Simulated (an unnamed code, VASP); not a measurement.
## Two plane-wave programs on InPd

```xyz
2
Lattice="3.3053 0.0000 0.0000 0.0000 3.3053 0.0000 0.0000 0.0000 3.3053" Properties=species:S:1:pos:R:3 pbc="T T T"
In    0.0000    0.0000    0.0000
Pd    1.6526    1.6526    1.6526
```

The cell comes from a database or a generator and needn't be the stable form of this composition.

Alike in both runs: functional PBE; k mesh 14 × 14 × 14; occupations gaussian, width 0.1 eV; no spin polarisation.

The unnamed code relaxed the structure, and its values are those at the end. VASP's run is a single point on that final structure, the one shown.

|  | VASP | unnamed code |
| --- | --- | --- |
| version | VASP 6.6.1 | unnamed code |
| potentials or method | VASP PAW PBE potentials, release 64 (In_d, Pd) | scalar-relativistic, plane waves, PAW |
| plane-wave cutoff (eV) | 520 | 420 |
| valence electrons in the cell | 23 | 31 |

```tsv
	VASP	unnamed code	unnamed code less VASP
gap on the k mesh at the Fermi level (eV)	none	none	-
pressure (GPa)	0.0	0.0	-0.01
```

A gap of «none» marks a metal or a gap that the smearing closes. The two sets of potentials don't hold the same shells in valence.

Time and hardware:

- unnamed code: 9.6 s of wall time on 2 threads of an Intel Xeon Platinum 8488C (Sapphire Rapids), started by `dft run input.yaml --threads 2 --pin off --max-ram 5120MiB --backend cpu --events-out ev --progress --plain --runs-dir out`.

Each run was timed once on a shared host, so it is rough. The unnamed code's time covers its whole relaxation, of 5 steps. The unnamed code was a development build.
